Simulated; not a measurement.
**CsI (Pm-3m), two-dimensional strain map**

All numbers below come from an electronic-structure code, DFT PBE, scalar-relativistic, plane waves, PAW. The runs took a 420 eV cutoff, a Γ-centred 6×6×6 mesh and Gaussian smearing (0.05 eV). No spin polarisation. Energies are free energies at this smearing, counted from the undisturbed cell; pressure is positive in compression.

Zero of the scan (as given, not relaxed at this level; it stands at 0.8 GPa):

```xyz
2
Lattice="4.5667 0.0000 0.0000 0.0000 4.5667 0.0000 0.0000 0.0000 4.5667" Properties=species:S:1:pos:R:3 pbc="T T T"
Cs    0.0000    0.0000    0.0000
I     2.2833    2.2833    2.2833
```

The cell is strained by p along both x and y and by q along z, fractional coordinates fixed. Points are written (p, q).

Energy above the undisturbed cell in meV/atom (a dash: not computed):

```
 p \ q  -0.080  -0.040  0.000  0.040  0.080
-0.080   208.6   150.1  111.2   89.0   81.4
-0.040   101.1       ?   34.9   24.2   25.6
 0.000    45.8    15.4    0.0   -3.2    3.8
 0.040    29.4     5.9   -4.0      ?      ?
 0.080    42.0       ?   15.1   18.2   29.5
```

Problem. Fill in the withheld energies.

Solution. (-0.040, -0.040): 59.6; (0.040, 0.040): -2.9; (0.040, 0.080): 7.3; (0.080, -0.040): 22.1.

Time and hardware: 25 of the runs behind this (PBE single point; inputs of 2 atoms) took 2 to 6.2 s of wall time each (median 3.8 s), on one thread of Arm Neoverse V1 or Arm Neoverse V2. Launch command: `dft run input.yaml --threads 1 --pin off --max-ram 2560MiB --backend cpu --events-out ev --progress --plain --runs-dir out`. The hosts were shared, so the times are rough. The program was a development build.
